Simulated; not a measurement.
Fe, DFT, PBE, all-electron PAW with datasets made for the crystal, scalar-relativistic, run on 1 thread of Intel(R) Xeon(R) 6975P-C (Granite Rapids) on a shared host.

The cell is the one relaxed in the Materials Project (mp-1271068), not relaxed further here; entries there can be hypothetical. The listed cell was then made from it by scaling, straining or moving an atom.

Command: `dft run input.yaml --threads 1 --pin off --max-ram 3072MiB --backend cpu --events-out ev --progress --plain --runs-dir out`

```yaml
crystal:
  lattice:
    - [-0.0586026728, 1.9122631132, 1.9359790669]
    - [1.4689631325, -0.0519531731, 1.9426285666]
    - [1.4693136145, 1.919263095, -0.051602691]
  atoms:
    - { symbol: Fe, position: [0.0, 0.0, 0.0], spin: 3.0 }
magnetization:
  spin_polarized: true
kpoints:
  mp_grid: { grid: [16, 16, 16] }
scf:
  occupations: { method: fermi_dirac, width: 0.05 }
hamiltonian:
  xc: pbe
  pseudopotentials: { kind: all_electron, datasets: crystal }
output:
  forces: true
  stress: true
  eigenvalues: true
  efg: { contact_densities: true }
```

(1) How large is the problem that the program sets up?

(2) About how long does it take, and how much memory does it use?

(3) And the same cell and mesh by frozen-core PAW, asked for forces, stress, eigenvalues, efg, on the same hardware?

Results:

(1) 2052 irreducible k-points, 159 plane waves at Γ, 14 bands.

(2) 110 s of wall time for 9 SCF iterations, with a peak of 1.6 GiB. Times on shared machines scatter by tens of per cent.

(3) 35 s, peak memory 0.95 GiB.
